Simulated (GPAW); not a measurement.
# TiSi (Cmmm) in GPAW: single point with PBE

Aim: the single point of TiSi with PBE.

Program: GPAW 26.7.0. These are calculated values, not measurements. Logs are shortened: lines on timing, memory, paths and dates and some standing lists are left out, and cuts for length are marked. The log counts tension as positive stress, the text compression.

### Step 1. Starting point

Symmetry: Cmmm, No. 65, orthorhombic system. Conventional cell: a = 3.632 Å, b = 4.235 Å, c = 3.804 Å, α = 90.00°, β = 90.00°, γ = 90.00°. Ti (site symmetry mmm) has 8 Si at 2.63 to 2.85 Å and 4 Ti at 2.79 Å as nearest neighbours. Si (site symmetry mmm) has 8 Ti at 2.63 to 2.85 Å and 4 Si at 2.79 Å as nearest neighbours.

The cell comes from a database or a generator and needn't be the stable form of this composition.

### Step 2. Single point, PBE

File TiSi.cif:

```cif
data_TiSi
_cell_length_a 2.78977310
_cell_length_b 2.78977310
_cell_length_c 3.80393400
_cell_angle_alpha 90.00000000
_cell_angle_beta 90.00000000
_cell_angle_gamma 98.76398725
_space_group_name_H-M_alt 'P1'
_space_group_name_Hall 'P 1'
_space_group_IT_number 1
loop_
_space_group_symop_operation_xyz
'x,y,z'
loop_
_atom_site_label
_atom_site_type_symbol
_atom_site_symmetry_multiplicity
_atom_site_Wyckoff_symbol
_atom_site_fract_x
_atom_site_fract_y
_atom_site_fract_z
_atom_site_occupancy
Ti1 Ti 1 a 0.5000000000 0.5000000000 0.0000000000 1
Si1 Si 1 a 0.0000000000 0.0000000000 0.5000000000 1
```

Potentials or basis: GPAW PAW data sets (gpaw-data 1.2.1), pw.

Started as:

```console
$ OMP_NUM_THREADS=1 gpaw run TiSi.cif -p 'mode=PW(600),xc=PBE,kpts={size:(10,10,7),gamma:True},occupations={name:fermi-dirac,width:0.05},nbands=18,convergence={density:1e-05,energy:1e-05},maxiter=150,txt=gpaw.txt' --properties efs -w gs.gpw
```

The program printed:

```text
__  _  _
 | _ |_)|_||  |
 |__||  | ||/\| - 26.7.0

Input parameters:
  mode=PW(ecut=600.0),
  convergence={'density': 1e-05, 'energy': 1e-05},
  kpts=MonkhorstPack(size=[10, 10, 7], gamma=True),
  maxiter=150,
  nbands=18,
  occupations=Occupations(name='fermi-dirac', width=0.05),
  xc=XC(name='PBE')

Diagonalizing LCAO Hamiltonian
Converting LCAO to pw mode

       Si

           Ti

Atoms  # Å, Bohr magnetons
|   | symbol |        x |        y |        z |    initial magnetic moments |
|---|--------|----------|----------|----------|-----------------------------|
| 0 |     Ti | 1.182355 | 1.378600 | 0.000000 | ( 0.0000,  0.0000,  0.0000) |
| 1 |     Si | 0.000000 | 0.000000 | 1.901967 | ( 0.0000,  0.0000,  0.0000) |

Unit cell  # Å
| periodic |         x |        y |        z |  lengths |    angles |
|----------|-----------|----------|----------|----------|-----------|
|      yes |  2.789773 | 0.000000 | 0.000000 | 2.789773 | 90.000000 |
|      yes | -0.425063 | 2.757201 | 0.000000 | 2.789773 | 90.000000 |
|      yes |  0.000000 | 0.000000 | 3.803934 | 3.803934 | 98.763987 |

Number of symmetries: 8
Symmetry operations  # r_c * U_cc + t_c -> r_c
|   | kind |            matrix            |
|---|------|------------------------------|
| 0 |  E   |  1, 0, 0,  0, 1, 0,  0, 0, 1 |
| 1 |  σ   |  1, 0, 0,  0, 1, 0,  0, 0,-1 |
| 2 |  σ   |  0, 1, 0,  1, 0, 0,  0, 0, 1 |
| 3 |  C2  |  0, 1, 0,  1, 0, 0,  0, 0,-1 |
| 4 |  σ   |  0,-1, 0, -1, 0, 0,  0, 0, 1 |
| 5 |  C2  |  0,-1, 0, -1, 0, 0,  0, 0,-1 |
| 6 |  C2  | -1, 0, 0,  0,-1, 0,  0, 0, 1 |
| 7 |  i   | -1, 0, 0,  0,-1, 0,  0, 0,-1 |

BZ-sampling:
  Number of BZ points: 700
  Number of IBZ points: 124

  Monkhorst-Pack size: [10, 10, 7]
  Monkhorst-Pack shift: [0.05, 0.05, 0.0]

K-points  # in reciprocal-cell coordinates
|     |                                coordinates |     weight |
|-----|--------------------------------------------|------------|
|   0 | (  0.00000000,   0.00000000,   0.00000000) | 0.00142857 |
|   1 | (  0.00000000,   0.00000000,   0.14285714) | 0.00285714 |
|   2 | (  0.00000000,   0.00000000,   0.28571429) | 0.00285714 |
|   3 | (  0.00000000,   0.00000000,   0.42857143) | 0.00285714 |
|   4 | (  0.10000000,  -0.10000000,   0.00000000) | 0.00285714 |
|   5 | (  0.10000000,  -0.10000000,   0.14285714) | 0.00571429 |
|   6 | (  0.10000000,  -0.10000000,   0.28571429) | 0.00571429 |
|   7 | (  0.10000000,  -0.10000000,   0.42857143) | 0.00571429 |
|   8 | (  0.10000000,   0.00000000,   0.00000000) | 0.00571429 |
|   9 | (  0.10000000,   0.00000000,   0.14285714) | 0.01142857 |
| ... |                                            |            |
| 123 | (  0.50000000,   0.50000000,   0.42857143) | 0.00285714 |

Plane wave coefficients: 1005
Cutoff: 600.0 eV

Spin-components: 1 (collinear spins)
Bands:           18
Projectors:      11
Spin-degeneracy: 2
Datatype:        complex128

Parallelization:
  kpt:    1
  domain: 1
  band:   1

Density:
  Valence electrons: 16.0
  Components: 1
  Grid points: [16 16 24]
  Charge: 0.0  # |e|

Potential:
  Grid points: [16 16 24]

species:
  Ti:
    name:    Titanium
    Z:       22.0
    valence: 12
    core:    10
    charge:  0.0  # [|e|]
    compensation charges:
      type: gauss
      rc: 0.38  # [Å]
      lmax: 2
    cutoffs:
      filter: 2.23  # [Å]
      core: 1.02  # [Å]
    projectors
    | kind |    occ | energy [eV] | rcut [Å] |
    |------|--------|-------------|----------|
    |   3s |  2.000 |     -62.623 |    1.270 |
    |   4s |  2.000 |      -4.466 |    1.270 |
    |   3p |  6.000 |     -38.862 |    1.058 |
    |   4p |  0.000 |      -1.466 |    1.058 |
    |   3d |  2.000 |      -4.258 |    1.058 |
    |    d |        |      22.953 |    1.058 |

    Using partial waves for Ti as LCAO basis

  Si:
    name:    Silicon
    Z:       14.0
    valence: 4
    core:    10
    charge:  0.0  # [|e|]
    compensation charges:
      type: gauss
      rc: 0.33  # [Å]
      lmax: 2
    cutoffs:
      filter: 1.86  # [Å]
      core: 2.06  # [Å]
    projectors
    | kind |    occ | energy [eV] | rcut [Å] |
    |------|--------|-------------|----------|
    |   3s |  2.000 |     -10.812 |    1.058 |
    |   3p |  2.000 |      -4.081 |    1.058 |
    |    s |        |      16.399 |    1.058 |
    |    p |        |      23.130 |    1.058 |
    |    d |        |       0.000 |    1.058 |

    Using partial waves for Si as LCAO basis

Reference energy: -31110.358532  # eV

eigensolver:
  PPCG
  Converge bands: occupied
  niter=2

density mixing:
  MSR1-Mixer
  Pratt-step length: 0.05
  Maximum mixing coefficient: 0.75
  Old densities: 10
  SVD Regularization: 0.005
  Good broyden scale: 1.0
  Trust region scale: 1.0
  Backstep threshold: 4.0
  History deletion threshold: 6.0
  Fourier metric: weight=20.0, sigma=0.015

occupation numbers:
  Fermi-Dirac:
    width: 0.0500  # eV

poisson solver:
  ecut: 4800.0  # eV

xc functional:
  name: PBE with 2 nearest neighbor stencil

convergence criteria:
- Maximum integral of absolute [dens]ity change: 1e-05 electrons / valence electron
- Maximum [total energy] change in last 3 cyles: 1e-05 eV / valence electron
- Maximum integral of absolute [eigenst]ate change: 4e-08 eV^2 / valence electron
maximum number of iterations: 150

SCF iterations
|iter     | |      energy | eigst |  dens |
|---------|-|-------------|-------|-------|
|iter:   1| |  -13.263913 | +0.22 |       |
|iter:   2| |  -13.232105 | -2.73 | -1.23 |
|iter:   3| |  -13.121159 | -1.96 | -1.27 |
|iter:   4| |  -13.125522 | -2.96 | -1.78 |
|iter:   5| |  -13.126393 | -3.52 | -2.22 |
|iter:   6| |  -13.125921 | -4.11 | -2.37 |
|iter:   7| |  -13.125924 | -6.27 | -3.53 |
|iter:   8| |  -13.125925c| -7.38 | -3.94 |
|iter:   9| |  -13.125925c| -7.77c| -4.85 |
|iter:  10| |  -13.125925c| -8.69c| -5.75c|

Converged in 10 steps
Energy contributions relative to reference atoms: (reference = -31110.358532)

Energy contributions:
  Kinetic:          12.475610
  Coulomb:         -10.222593
  Zero:             -0.031004
  External:          0.000000
  Xc:              -15.343577
  Entropy:          -0.008724
  Spinorbit:         0.000000
  ----------------------------
  Free energy:     -13.130287
  Extrapolated:    -13.125925

dipole moment: (-5.142519, -5.996065, -12.073726)  # |e|*Ang

Fermi level: 9.828
Eigenvalues  # (at kpt = [0.000, 0.000, 0.000])
| band index |      eig [eV] | occ [0-2] |
|------------|---------------|-----------|
|          0 |       -46.833 |     2.000 |
|          1 |       -23.257 |     2.000 |
|          2 |       -22.844 |     2.000 |
|          3 |       -22.735 |     2.000 |
|          4 |        -1.858 |     2.000 |
|          5 |         7.466 |     2.000 |
[... 8 lines left out ...]
|         14 |        18.301 |     0.000 |
|         15 |        22.315 |     0.000 |
|        ... |               |           |
|         17 |        27.028 |     0.000 |

No gap
No difference between direct/indirect transitions

Forces  # eV/Ang
|        x |       y |       z |
|----------|---------|---------|
|  0.00000 | 0.00000 | 0.00000 |  # Ti   0
| -0.00000 | 0.00000 | 0.00000 |  # Si   1

Stress tensor  # eV/Ang^3
|        x |        y |         z |
|----------|----------|-----------|
| 0.000674 | 0.000484 |  0.000000 |
| 0.000484 | 0.000823 |  0.000000 |
| 0.000000 | 0.000000 | -0.003929 |

# Writing to gs.gpw (mode='')
```

It took 34 s on 1 thread of Arm Neoverse V1, shared host; peak memory 0.19 GiB.

What came out:

```
Free energy            : -13.1303 eV
Pressure               : 0.1 GPa
Band gap on the k mesh : none (metal or under the smearing width)
```

Stress tensor (GPa, compression positive):
```
-0.11 -0.08  0.00
-0.08 -0.13  0.00
 0.00  0.00  0.63
```
